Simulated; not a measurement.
# Ge: the change of pressure and energy less free atoms with volume scale

Periodic Kohn-Sham DFT of a crystal at fixed atoms, scaled to volume_scale times the given cell; pressure positive in compression, energy less spherical unpolarised free atoms, largest_vzz the field gradient of largest size among the nuclei. The results are calculated, by an electronic-structure code.

The cell before it is scaled or strained (space group P6_3/mmc, No. 194):
```
cell vectors (Å)
   3.9976     0.0000     0.0000
  -1.9988     3.4620     0.0000
   0.0000     0.0000     6.5994
atoms (fractions of the cell vectors)
Ge  0.66667  0.33333  0.06290
Ge  0.33333  0.66667  0.56290
Ge  0.66667  0.33333  0.43710
Ge  0.33333  0.66667  0.93710
```

Settings of every row: method all-electron LAPW; functional PBE; relativity scalar; k mesh 11x11x6; filling fermi-dirac; smearing width 0.05 eV; basis error target 1 meV/atom; nucleus gaussian.

Atom start moment: 0 on all atoms.

Limits: the cell comes from a prototype or a list of computed structures and needn't be the stable phase.

```
row  volume scale  V (Å³/atom)  pressure (GPa)  energy less free atoms (eV/atom)
  1          0.94       21.463           8.077                           -4.4363
  2          0.96        21.92            6.15                           -4.4565
  3          0.98       22.377           4.429                           -4.4715
  4          0.99       22.605           3.646                           -4.4772
  5             1       22.833            2.91                           -4.4819
  6          1.01       23.062           2.209                           -4.4855
  7          1.02        23.29            1.54                           -4.4882
  8          1.04       23.747               ?                                 ?
  9          1.06       24.203          -0.806                             -4.49
```

Question: what pressure and energy less free atoms should row 8 give?

Worked fit of pressure. Take u = (V_r/V)^(2/3) − 1 with V_r = 22.719 Å³ an atom, which is twice the finite (Eulerian) strain; such expansions in the strain, on which the Birch-Murnaghan equation of state is built, carry the rest volume and the bulk modulus. The shown rows have u = 0.03864, 0.02416, 0.01016, 0.00336, -0.00333, -0.00994, -0.01641, -0.04131. Least squares give pressure = 3.2737 + 110.615 × u + 322.22 × u² + 850 × u³ GPa; a parabola predicts inner rows, each left out in turn, worse (root mean square 0.014 against 0.0046 GPa). The rows lie off it by -0.001, 0.004, -0.003, -0.003, 0.001, 0.004, -0.002, 0.000. The pressure vanishes at u = -0.0324, or V = 23.87 Å³ an atom, and there the bulk modulus at fixed shape and fractions is B = −V dP/dV = (2/3)(1 + u) dP/du = 59.6 GPa. Letting shape and atoms relax would as a rule lower it, by much in layered, chain or molecular crystals. The withheld row has u = -0.02907, so the fit gives 3.2737 + 110.615 × (-0.02907) + 322.22 × (-0.02907)² + 850 × (-0.02907)³ = 0.310 GPa.

The calculation gave 0.303 GPa. The fit lies 0.007 GPa (2.3 % of the value, 0.079 % of the column's range) above it; its largest miss of a shown row is 0.004 GPa.

Worked fit of energy less free atoms. Take u = (V_r/V)^(2/3) − 1 with V_r = 22.719 Å³ an atom, which is twice the finite (Eulerian) strain; such expansions in the strain, on which the Birch-Murnaghan equation of state is built, carry the rest volume and the bulk modulus. The shown rows have u = 0.03864, 0.02416, 0.01016, 0.00336, -0.00333, -0.00994, -0.01641, -0.04131. Least squares give energy less free atoms = −4.47969 + 0.6949 × u + 10.931 × u² + 3.7 × u³ eV/atom; a parabola predicts inner rows, each left out in turn, worse (root mean square 6.5e-05 against 4e-05 eV/atom). All shown rows lie on it to the printed digit. Its lowest point lies at u = -0.0323, or V = 23.87 Å³ an atom, and the curvature there gives the bulk modulus at fixed shape and fractions, B = (4/9)(1 + u)² E″(u)/V = 59.1 GPa. Letting shape and atoms relax would as a rule lower it, by much in layered, chain or molecular crystals. The withheld row has u = -0.02907, so the fit gives −4.47969 + 0.6949 × (-0.02907) + 10.931 × (-0.02907)² + 3.7 × (-0.02907)³ = -4.4907 eV/atom.

The calculation gave -4.4908 eV/atom. The fit lies 0.0001 eV/atom (0.18 % of the column's range) above it, one unit of the last digit.

Timing: 9 timed runs behind this (inputs of 4 atoms) took 41 s to 3.5 min of wall time each (median 97 s), on one thread of Arm Neoverse V1 or Intel Xeon 6975P-C (Granite Rapids). Launch command: `dft run input.yaml --threads 1 --pin off --max-ram 4096MiB --backend cpu --events-out ev --progress --plain --runs-dir out`. The hosts were shared with other jobs. The program was a development build.
